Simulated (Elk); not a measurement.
# Bi: largest V_zz against volume scale

All-electron APW+lo DFT of a crystal at fixed atoms, scaled to volume_scale times the given cell; pressure positive in compression, energy less spherical unpolarised free atoms, largest_vzz the field gradient of largest size among the nuclei. The results are calculated, by Elk 11.2.3 patched.

The cell before it is scaled or strained (space group R-3m, No. 166):
```
CELL_PARAMETERS angstrom
2.27300 1.31230 3.95400
-2.27300 1.31230 3.95400
0.00000 -2.62460 3.95400
ATOMIC_POSITIONS crystal
Bi 0.23389 0.23389 0.23389
Bi 0.76611 0.76611 0.76611
```

Settings of every row: method all-electron APW+lo; functional PBE; relativity scalar; k mesh 8x8x8; filling fermi-dirac; smearing width 0.0544 eV; radius times cutoff 8; density cutoff 16 1/bohr; wave l max 10; potential l max 7; inner l max 3; radial mesh scale 2; empty states per atom 8; radial step 4; loop limit 120; point nuclei yes; added local orbitals none.

Atom:
```csv
element,start moment (sign of the seed field),sphere radius (Å)
Bi,0,1.4182
Bi,0,1.4182
```

Limits: field gradient without spin-orbit coupling on heavy atoms; no gap: field gradients move with the k mesh; no spin-orbit coupling on heavy atoms.

```csv
row,volume scale,V (Å³/atom),largest V_zz (1e21 V/m^2)
1,0.94,33.26,-2.793
2,0.95,33.614,-2.815
3,0.96,33.967,-2.832
4,0.98,34.675,-2.868
5,0.99,35.029,-2.884
6,1.01,35.736,-2.912
7,1.02,36.09,?
8,1.04,36.798,-2.945
9,1.05,37.152,-2.949
10,1.06,37.506,-2.955
```

Question: what largest V_zz should row 7 give?

Worked fit of largest V_zz. Take t = volume scale − 1. The shown rows have t = -0.06, -0.05, -0.04, -0.02, -0.01, 0.01, 0.04, 0.05, 0.06. Least squares give largest V_zz = −2.8987 − 1.361 × t + 6.77 × t² 1e21 V/m^2; a straight line predicts inner rows, each left out in turn, worse (root mean square 0.0088 against 0.0018 1e21 V/m^2). The rows lie off it by 0.000, -0.001, 0.001, 0.001, 0.000, 0.000, -0.003, 0.001, 0.001. The withheld row has t = 0.02, so the fit gives −2.8987 − 1.361 × (0.02) + 6.77 × (0.02)² = -2.923 1e21 V/m^2.

The calculation gave -2.924 1e21 V/m^2. The fit lies 0.001 1e21 V/m^2 (0.62 % of the column's range) above it, one unit of the last digit.

Cost: 10 timed runs behind this (inputs of 2 atoms) took 65 to 84 s of wall time each (median 81 s), on one thread of Arm Neoverse N1 (where recorded). Launch command of the longest: `OMP_NUM_THREADS=1 elk`. Some hosts were shared with other jobs.
